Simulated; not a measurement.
## TiPd under changes of volume

One of the cells (15.313 Å³/atom); the others are scaled copies at fixed shape and fractional positions:

```xyz
2
Lattice="2.8147 0.0000 0.0000 0.0000 2.8147 0.0000 0.0000 0.0000 3.8658" Properties=species:S:1:pos:R:3 pbc="T T T"
Pd    1.4074    1.4074    1.9329
Ti    0.0000    0.0000    0.0000
```

The cell comes from a database or a generator and needn't be the stable form of this composition.

```yaml
Program: an electronic-structure code
Functional: r2SCAN
Potentials_or_basis: built-in PAW
Cutoff: "500 eV (not typed: the program's choice for these potentials)"
k_mesh: 9 × 9 × 7
Occupations: fermi-dirac, width 0.05 eV
Spin: no spin polarisation
```

```tsv
volume (Å³/atom)	energy over the lowest point (meV/atom)	pressure (GPa)
14.395	31.07	11.8
14.701	12.96	7.4
15.007	2.89	3.4
15.313	0.00	-0.2
15.620	3.58	-3.4
15.926	12.93	-6.2
16.232	?	?
```

What does the run at 16.232 Å³/atom give?

Energy over the lowest point 27.42 meV/atom; pressure -8.8 GPa.

Worked out: A Birch-Murnaghan fit of order 3 (a polynomial in V^(-2/3)) to the other rows has its minimum at 15.29 Å³/atom with B0 = V·E''(V) = 170 GPa and B' = 4.5 at fixed shape and positions, which overstates the stiffness. It gives 27.45 meV/atom at 16.232 Å³/atom, against the run's 27.42, and -dE/dV = -8.9 GPa, against -8.8.

Energies are extrapolated to zero smearing.

Caveats: the PAW data sets come from PBE, with cores solved anew for the run's functional, which leaves a small shift of forces and pressure.

Cost: 7 timed runs behind this (r2SCAN single point; inputs of 2 atoms) took 1.3 to 1.6 s of wall time each (median 1.4 s), on 2 threads of Intel Xeon 6975P-C (Granite Rapids). Launch command: `dft run input.yaml --threads 2 --pin off --max-ram 5632MiB --backend cpu --events-out ev --progress --plain --runs-dir out`. The hosts were shared, so the times are rough. The program was a development build.
